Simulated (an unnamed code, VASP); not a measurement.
# Cr2CdSe4 in two plane-wave programs

One calculation is typed for both programs; each brings its own data sets. How far apart do they land? The cell is taken from a series of runs on this material, whose earlier steps may have relaxed, scaled, displaced or heated it; both programs get it as it stands.

Program: the unnamed code. Level of theory: plane waves, with VASP 6.6.1 beside it; BLYP with D3(BJ). Results are calculated unless marked as measured.

## Step 1: The structure

It takes space group Fd-3m (No. 227, cubic). The conventional cell has a = 10.740 Å, b = 10.740 Å, c = 10.740 Å, α = 90.00°, β = 90.00°, γ = 90.00°. Nearest to Cr lie 6 Se at 2.54 Å. Nearest to Cd lie 4 Se at 2.59 Å. Se has 3 Cr at 2.54 Å and 1 Cd at 2.59 Å nearest. Farther neighbours and most contacts between anions are not listed.

## Step 2: unnamed code: relaxation of cell and atoms, BLYP with D3(BJ)

The unnamed code runs on its default PAW (the set named soft_2) files.

The relaxed volume is the usual yardstick between codes: in a stiff, nearly cubic crystal its relative difference is about their pressure difference at one cell divided by the bulk modulus.

input.yaml reads:

```yaml
crystal:
  lattice:
    - [0.0, 5.37, 5.37]
    - [5.37, 0.0, 5.37]
    - [5.37, 5.37, 0.0]
  atoms:
    - { symbol: Cr, position: [0.625, 0.625, 0.625], spin: 3.0 }
    - { symbol: Cr, position: [0.125, 0.625, 0.625], spin: 3.0 }
    - { symbol: Cr, position: [0.625, 0.625, 0.125], spin: 3.0 }
    - { symbol: Cr, position: [0.625, 0.125, 0.625], spin: 3.0 }
    - { symbol: Cd, position: [0.0, 0.0, 0.0] }
    - { symbol: Cd, position: [0.25, 0.25, 0.25] }
    - { symbol: Se, position: [0.3894, 0.3894, 0.3894] }
    - { symbol: Se, position: [0.4182, 0.8606, 0.8606] }
    - { symbol: Se, position: [0.3894, 0.3894, 0.8318] }
    - { symbol: Se, position: [0.8606, 0.4182, 0.8606] }
    - { symbol: Se, position: [0.8318, 0.3894, 0.3894] }
    - { symbol: Se, position: [0.8606, 0.8606, 0.8606] }
    - { symbol: Se, position: [0.3894, 0.8318, 0.3894] }
    - { symbol: Se, position: [0.8606, 0.8606, 0.4182] }
kpoints:
  mp_grid: { grid: [6, 6, 6] }
hamiltonian:
  xc: blyp
  dispersion: d3bj
scf:
  occupations: { method: gaussian, width: 0.01 }
output:
  forces: true
  stress: true
  eigenvalues: true
  populations: true
magnetization:
  spin_polarized: true
relax:
  adjacent_minimum: "off"
  f_tol: 0.005
  max_steps: 60
  cell: { stress_tol: 0.03 }
```

Launch:

```bash
> dft run input.yaml --threads 4 --pin off --max-ram 16384MiB --backend cpu --events-out ev --progress --plain --runs-dir out
```

Numbers of over 12 decimals in the logs are rounded to 6 here.

Log:

```text
Engine: dft, x86_64-unknown-linux-gnu
Pseudopotentials: kind: paw
Pseudopotential: Cr, paw, valence charge 14, recommended cutoff 420 eV (normal), Cr.paw
Pseudopotential: Cd, paw, valence charge 20, recommended cutoff 420 eV (normal), Cd.paw
Pseudopotential: Se, paw, valence charge 16, recommended cutoff 420 eV (normal), Se.paw
Functional definition: BLYP
  parameter beta = 0.0042
  parameter a = 0.04918
  parameter b = 0.132
  parameter c = 0.2533
  parameter d = 0.349
  exchange = b88_x(beta = beta)
  correlation = lyp_c(a = a, b = b, c = c, d = d)
Crystal: 14 atoms, lattice volume = 309.708 Å³
Basis set: ecut = 420 eV, 5985 PW (Γ), exchange–correlation on 108×108×108 points (8 copies of the dense FFT grid, shifted against one another)
Bands: 142, of which v1, the nominal top of the filled ones, is band 112 counted from 1 (111 counted from 0)
Symmetry: 48 space group operations
Space group: Fd-3m (ITA 227), of the structure as read, at distance tolerance 6.8e-5 Å
Magnetic group: BNS 227.128 (UNI 1630), of the structure as read, at distance tolerance 6.8e-5 Å
k-points: 16 of 216
Non-local potential: Cr, projectors of the file, l = 0: 3, l = 1: 2, l = 2: 3, l = 3: 1
Non-local potential: Cd, projectors of the file, l = 0: 3, l = 1: 2, l = 2: 2, l = 3: 1
Non-local potential: Se, projectors of the file, l = 0: 2, l = 1: 2, l = 2: 3, l = 3: 1
PAW form: soft (Blöchl's): semilocal exchange-correlation on the pseudo side does not see the compensation charge
PAW frozen core: Cr, regenerated for the run's functional, and the local potential with it (the file was generated under x = pbe(κ = 0.804, μ = 0.219515), c = pbe(β = 0.066725))
PAW frozen core: Cd, regenerated for the run's functional, and the local potential with it (the file was generated under x = pbe(κ = 0.804, μ = 0.219515), c = pbe(β = 0.066725))
PAW frozen core: Se, regenerated for the run's functional, and the local potential with it (the file was generated under x = pbe(κ = 0.804, μ = 0.219515), c = pbe(β = 0.066725))
PAW one-centre angular grid: Cr, 590 points (default); XC on 64 Gauss nodes
PAW one-centre angular grid: Cd, 590 points (default); XC on 64 Gauss nodes
PAW one-centre angular grid: Se, 590 points (default); XC on 64 Gauss nodes
Initial density: superposition of atomic densities (chi_scale 0.1, normalization cell, long waves kept (reshape's long-wave potential 0.04 eV rms))
Starting moments: Σ|m| = 12 μB on 4 of 14 sites
Initial wavefunctions: pseudopotential atomic-orbital guess
Functional: x = b88, c = lyp
SCF iter   1: F=—  HF=-73943.442319 eV  |F-HF|=—  |Δ(HF+E_count)|=         —  Δρ=3.69e-2 (↑3.69e-2 ↓2.61e-2)  dr2=7.57e0  dr2_m=1.17e0  M=12.000 μB ∫|m|=12.791 μB  β_m=0.30  ethr=3.10e-3  ⟨swp⟩=5.6  Hψ=15376  notcnv=0  defer=28
Mixer restart at iter 1: flushing history
preconditioner: auto → Resta (q_TF=auto, 2.585 Å⁻¹)  ε∞=5.3  [insulator: Δε(μ)=0.106 eV  Ē_g=9.967 eV  σ=0.010 eV  W_gap=0.67  n_scr=88 (ndim 8)  ℏωp=20.7 eV  f_vac=0.055  D(μ)=0.72/eV (n_scr^D=0)  ε∞_Penn≈5.3]
spin=Collinear: Resta preconditioning applied to the charge; magnetization (m = ρ↑ − ρ↓) channel mixes plain (no charge-response kernel on spin).
SCF iter   2: F=—  HF=-73941.810590 eV  |F-HF|=—  |Δ(HF+E_count)|=    1.63e0  Δρ=2.25e-2 (↑2.25e-2 ↓1.90e-2)  dr2=2.62e0  dr2_m=5.74e-1  M=11.991 μB ∫|m|=12.888 μB  β_m=0.52  ethr=3.10e-3  ⟨swp⟩=2.0  Hψ=6863  notcnv=0  defer=625
SCF iter   3: F=—  HF=-73941.244163 eV  |F-HF|=—  |Δ(HF+E_count)|=   5.66e-1  Δρ=9.15e-3 (↑9.15e-3 ↓6.72e-3)  dr2=2.61e-1  dr2_m=1.02e-1  M=12.000 μB ∫|m|=13.167 μB  β_m=0.60  ethr=1.17e-3  ⟨swp⟩=2.0  Hψ=6159  notcnv=0  defer=625
SCF iter   4: F=—  HF=-73941.245280 eV  |F-HF|=—  |Δ(HF+E_count)|=         —  Δρ=3.11e-3 (↑1.56e-3 ↓3.11e-3)  dr2=7.60e-2  dr2_m=3.34e-3  M=12.000 μB ∫|m|=13.327 μB  β_m=0.60  ethr=1.17e-4  ⟨swp⟩=2.9  Hψ=8803  notcnv=0  defer=625
Mixer restart at iter 4: flushing history
SCF iter   5: F=—  HF=-73941.252943 eV  |F-HF|=—  |Δ(HF+E_count)|=         —  Δρ=2.06e-3 (↑2.06e-3 ↓1.17e-3)  dr2=1.21e-2  dr2_m=4.87e-3  M=12.000 μB ∫|m|=13.396 μB  β_m=0.60  ethr=3.39e-5  ⟨swp⟩=2.1  Hψ=6471  notcnv=0  defer=623
Mixer restart at iter 5: flushing history
SCF iter   6: F=—  HF=-73941.250295 eV  |F-HF|=—  |Δ(HF+E_count)|=   2.65e-3  Δρ=7.49e-4 (↑4.81e-4 ↓7.49e-4)  dr2=5.57e-3  dr2_m=2.02e-4  M=12.000 μB ∫|m|=13.384 μB  β_m=0.67  ethr=5.41e-6  ⟨swp⟩=2.3  Hψ=6855  notcnv=0  defer=623
SCF iter   7: F=—  HF=-73941.250882 eV  |F-HF|=—  |Δ(HF+E_count)|=   5.86e-4  Δρ=5.96e-4 (↑5.96e-4 ↓3.04e-4)  dr2=2.10e-3  dr2_m=2.58e-4  M=12.000 μB ∫|m|=13.399 μB  β_m=0.80  ethr=2.49e-6  ⟨swp⟩=2.0  Hψ=6716  notcnv=0  defer=623
[...]
atom   1  Cr    -0.00000000    -0.00000000     0.00000000
  atom   2  Cr     0.00000000     0.00000000     0.00000000
  atom   3  Cr    -0.00000000    -0.00000000     0.00000000
  atom   4  Cr    -0.00000000    -0.00000000    -0.00000000
  atom   5  Cd    -0.00000000    -0.00000000     0.00000000
  atom   6  Cd     0.00000000     0.00000000    -0.00000000
  atom   7  Se     0.00109552     0.00109552     0.00109552
  atom   8  Se    -0.00109552     0.00109552     0.00109552
  atom   9  Se    -0.00109552    -0.00109552     0.00109552
  atom  10  Se     0.00109552    -0.00109552     0.00109552
  atom  11  Se     0.00109552    -0.00109552    -0.00109552
  atom  12  Se    -0.00109552    -0.00109552    -0.00109552
  atom  13  Se    -0.00109552     0.00109552    -0.00109552
  atom  14  Se     0.00109552     0.00109552    -0.00109552
  max |Σ_I F_I| component: 1.76e-17 eV/Å
--- Stress (GPa, compression-positive) ---
       -0.012451      -0.000000      -0.000000
       -0.000000      -0.012451       0.000000
       -0.000000      -0.000000      -0.012451
  P = ⅓ Tr σ = -0.0125 GPa (-0.125 kbar)
--- Band table (eV; the first three rows and the last of 32) ---
  k-point 0 ↑: bands = [... 108 lower, 9.1083, 9.1976, 9.1976, 9.1976, 9.2984, 9.2984, 9.2984, 10.0950, ... 26 higher]
  k-point 1 ↑: bands = [... 108 lower, 9.1152, 9.1976, 9.2472, 9.2472, 9.2916, 9.2916, 9.3095, 9.7885, ... 26 higher]
  k-point 2 ↑: bands = [... 108 lower, 9.1282, 9.1975, 9.2529, 9.2529, 9.3839, 9.4454, 9.4454, 9.5802, ... 26 higher]
  k-point 15 ↓: bands = [... 108 lower, 11.8753, 11.8753, 11.9357, 11.9357, 12.0942, 12.0942, 12.2242, 12.2242, ... 26 higher]
--- Relaxed structure (4 steps of the walk, 4 accepted, 1 SCFs on fresh bases) ---
  F+E_penalty+E_count = -73941.26129027 eV   max|allowed force component| = 1.096e-3 eV/Å   (the final SCF, on the basis selected at the relaxed cell)
  cell:  # Å, volume = 306.1289 Å³
    - [0, 5.349232, 5.349232]
    - [5.349232, 0, 5.349232]
    - [5.349232, 5.349232, 0]
  atoms:
    - { symbol: Cr, position: [0.625000, 0.625000, 0.625000] }
    - { symbol: Cr, position: [0.125000, 0.625000, 0.625] }
    - { symbol: Cr, position: [0.625000, 0.625000, 0.125000] }
    - { symbol: Cr, position: [0.625000, 0.125000, 0.625] }
    - { symbol: Cd, position: [0, 0, 0] }
    - { symbol: Cd, position: [0.25, 0.25, 0.25] }
    - { symbol: Se, position: [0.389285, 0.389285, 0.389285] }
    - { symbol: Se, position: [0.417856, 0.860715, 0.860715] }
    - { symbol: Se, position: [0.389285, 0.389285, 0.832144] }
    - { symbol: Se, position: [0.860715, 0.417856, 0.860715] }
    - { symbol: Se, position: [0.832144, 0.389285, 0.389285] }
    - { symbol: Se, position: [0.860715, 0.860715, 0.860715] }
    - { symbol: Se, position: [0.389285, 0.832144, 0.389285] }
    - { symbol: Se, position: [0.860715, 0.860715, 0.417856] }
--- Löwdin populations: 14 sites ---
  site symbol       q [e]    m [muB]
     0     Cr     13.3165     3.1049
     1     Cr     13.3165     3.1049
     2     Cr     13.3165     3.1049
     3     Cr     13.3165     3.1049
     4     Cd     18.7700     0.0265
     5     Cd     18.7700     0.0265
     6     Se     16.5399    -0.0813
     7     Se     16.5399    -0.0813
     8     Se     16.5399    -0.0813
     9     Se     16.5399    -0.0813
    10     Se     16.5399    -0.0813
    11     Se     16.5399    -0.0813
    12     Se     16.5399    -0.0813
    13     Se     16.5399    -0.0813
  spilling = 0.003904 (of n_electrons = 224.000000)
```

The job ended after 100 s (4 threads of Intel Xeon Platinum 8488C (Sapphire Rapids), shared host; peak memory 2 GiB).

[end of part 1 of 2]

[Lines on the potential files, build, host, timing and source positions are cut from VASP's logs without a mark.]

[Logs are printed without paths, hosts, clocks, repeated set-up lines and the standing remarks that a program may print on its own settings, such as how far it seeks lower states.]

[Hosts, paths, dates, database ids (printed as entryN), source tags and the programs' standing remarks are cut or masked in the printed files.]

[VASP runs that did not converge can be left out without a line of their own.]
